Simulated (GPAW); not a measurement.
Crystal: TiB2.

```
Ti B
1.0
     3.02920    0.00000    0.00000
    -1.51460    2.62336    0.00000
     0.00000    0.00000    3.22840
Ti B
1 2
Direct
  0.00000 0.00000 0.00000
  0.66667 0.33333 0.50000
  0.33333 0.66667 0.50000
```

```yaml
Program: GPAW 26.7.0
Task: relaxation of cell and atoms
Functional: PBEsol
Dispersion: D3(BJ)
Potentials_or_basis: PAW data sets generated in the run's folder for this functional
Cutoff: 800 eV
Basis: pw
k_mesh: 7 × 7 × 6
Occupations: fermi-dirac, width 0.05 eV
Spin: no spin polarisation
```

At the start: pressure -11.7 GPa; volume 8.55 Å³/atom.

Where does the relaxation end?

Over 7 steps the energy falls by 14.5 meV/atom and the volume is 8.16 Å³/atom (-4.6 %); space group P6/mmm (No. 191, to 0.05 Å).

Step by step:
```
step  energy change (eV)  largest force (eV/Å)  pressure (GPa)  volume (Å³)
   1              0.0000                0.0000          -11.66        25.66
   2             -0.0146                0.0000           -9.55        25.43
   3             -0.0416                0.0000            0.73        24.44
   4             -0.0421                0.0000            0.26        24.48
   5             -0.0433                0.0000           -0.49        24.53
   6             -0.0435                0.0000           -0.36        24.51
   7             -0.0435                0.0000           -0.08        24.48
```

Final structure:
```
CELL_PARAMETERS angstrom
2.99636 0.00000 0.00000
-1.49818 2.59492 0.00000
0.00000 0.00000 3.14904
ATOMIC_POSITIONS crystal
Ti 0.00000 0.00000 0.00000
B 0.66667 0.33333 0.50000
B 0.33333 0.66667 0.50000
```

Caveat: the real-space grid changes only in steps as the cell moves; pairwise dispersion overbinds metals, which lowers pressure and volume.

Run time: the PBEsol+D3(BJ) cell relaxation behind this (3 atoms in its input) took 63 s on one thread of Arm Neoverse V2. The host was shared with other jobs, which can slow a run.
